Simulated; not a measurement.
ZnCl2: frozen-core PAW against all-electron methods

```
Zn Cl
1.0
    -2.69900    2.69900    5.16500
     2.69900   -2.69900    5.16500
     2.69900    2.69900   -5.16500
Zn Cl
2 4
Direct
  0.00000 0.00000 0.00000
  0.75000 0.25000 0.50000
  0.37500 0.37500 0.50000
  0.62500 0.12500 0.00000
  0.87500 0.87500 0.50000
  0.12500 0.62500 0.00000
```

Atom numbers follow the list: Zn1, Zn2, Cl3, Cl4, Cl5, Cl6.

The cell is COD entry 1538449, as deposited and not checked against the literature; nothing was relaxed. Its inner coordinates are ideal values, not refined ones.

All numbers are computed: DFT, PBE, PAW with the program's default frozen-core files, scalar-relativistic; DFT, PBE, all-electron PAW with datasets made for the crystal, scalar-relativistic; DFT, PBE, all-electron LAPW, scalar-relativistic.

For PAW: a Γ-centred 5×5×6 k mesh, Fermi–Dirac smearing of 0.03 eV, cutoff 420 eV, no spin polarisation; this mesh doesn't keep the crystal's whole symmetry, which leaves small spurious terms. The crystal-made all-electron datasets (AE datasets) take a cutoff of 300 eV at this cell. LAPW targets a basis error of 0.5 meV/atom. The runs share mesh, smearing and spin set-up. Plane-wave (PAW) pressures include the program's estimate of the Pulay term.

Stress and pressure are positive in compression.

Levels count from the top of the valence band.

| quantity | PAW | AE datasets | LAPW |
| --- | --- | --- | --- |
| pressure (GPa) | 0.52 | 0.53 | 0.53 |
| stress xx (GPa) | 0.46 | 0.47 | 0.47 |
| stress zz (GPa) | 0.63 | 0.63 | 0.63 |
| force on Cl3, x (eV/Å) | -0.183 | -0.181 | -0.181 |
| band gap (eV) | 3.899 | 3.905 | 3.905 |
| highest filled level at Γ (eV) | 0.000 | 0.000 | 0.000 |
| lowest empty level at Γ (eV) | 3.899 | 3.905 | 3.905 |
| highest filled level at X (eV) | -0.302 | -0.301 | -0.301 |
| lowest empty level at X (eV) | 5.286 | 5.291 | 5.291 |

PAW's pressure differs from the LAPW value by about 0.01 GPa or less. Datasets made for the crystal and LAPW share parts of one code, so their agreement isn't an independent check.

Timing: 3 timed runs behind this (inputs of 6 atoms) took 45 s to 1.9 min of wall time each, on 2 threads (processor not recorded). The program was a development build.
